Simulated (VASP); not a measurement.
A calculation with VASP 6.6.1 of BiSe (native input, structure from a POSCAR):

INCAR

```
SYSTEM = BiSe
  PREC = Accurate
  ENCUT = 520
  EDIFF = 1E-6
  ISMEAR = 0
  SIGMA = 0.02
  LREAL = .FALSE.
  LASPH = .TRUE.
  NELM = 80
  ALGO = Normal
  ISIF = 2
  LWAVE = .FALSE.
  LCHARG = .FALSE.
  GGA = PE
  NBANDS = 18
```

KPOINTS

```
Automatic mesh
0
G
  8 8 8
  0 0 0
```

POSCAR

```
BiSe
4.2356
    0.000000000000      0.707101709321      0.707101709321
    0.707101709321      0.000000000000      0.707101709321
    0.707101709321      0.707101709321      0.000000000000
Bi Se
1 1
Direct
    0.0000000000      0.0000000000      0.0000000000
    0.5000000000      0.5000000000      0.5000000000
```

Potentials or basis: VASP PAW PBE potentials, release 54 (Bi_d, Se).

Run with:

```bash
$ cat potpaw_PBE.54/Bi_d/POTCAR potpaw_PBE.54/Se/POTCAR > POTCAR
$ mpirun -np 1 vasp_std > vasp.out
```

Measurements of this composition are mostly on another form, of space group No. 164.

Write the same calculation in another form: ASE script, structure typed inline.

As run:

File run.py:

```python
from ase import Atoms
from ase.calculators.vasp import Vasp
from ase.dft.bandgap import bandgap

atoms = Atoms(
    ['Bi', 'Se'],
    cell=[[0.0, 2.995, 2.995], [2.995, 0.0, 2.995], [2.995, 2.995, 0.0]],
    scaled_positions=[[0.0, 0.0, 0.0], [0.5, 0.5, 0.5]],
    pbc=True,
)
calc = Vasp(
    directory='calc',
    xc='pbe',
    pp='PBE',
    setups='recommended',
    pp_version='54',
    prec='Accurate',
    encut=520,
    ediff=1e-07,
    ismear=0,
    sigma=0.02,
    lreal=False,
    lasph=True,
    nelm=100,
    algo='Normal',
    isif=2,
    lwave=False,
    lcharg=True,
    lelf=True,
    lvhar=True,
    kpts=[8, 8, 8],
    gamma=True,
    nbands=18,
)
atoms.calc = calc

print('energy (eV):', atoms.get_potential_energy())
print('free energy (eV):', atoms.get_potential_energy(force_consistent=True))
print('forces (eV/A):')
print(atoms.get_forces())
print('stress (eV/A^3, Voigt):', atoms.get_stress())
print('Fermi level (eV):', calc.get_fermi_level())
gap, top, bottom = bandgap(calc)
print('band gap (eV):', gap, 'from (spin, k, band)', top, 'to', bottom)
```

Potentials or basis: VASP PAW PBE potentials, release 54 (Bi_d, Se).

Command:

```bash
$ python run.py
```

Both were run:

|  | native input, structure from a POSCAR | ASE script, structure typed inline |
| --- | --- | --- |
| Pressure | 5.9 GPa | 5.9 GPa |
| Band gap on the k mesh | none (metal or under the smearing width) | none (metal or under the smearing width) |

Keys that steer only the numerical path or the files written may differ.

Caveat: spin-orbit coupling is left out, which moves the levels of the heavy elements.

Of two timed runs behind this (PBE single point; inputs of 2 atoms), the shorter took 11 s of wall time and the longer 17 s, on one MPI rank of Intel Xeon Platinum 8559C (Emerald Rapids). The hosts were shared, so the times are rough.
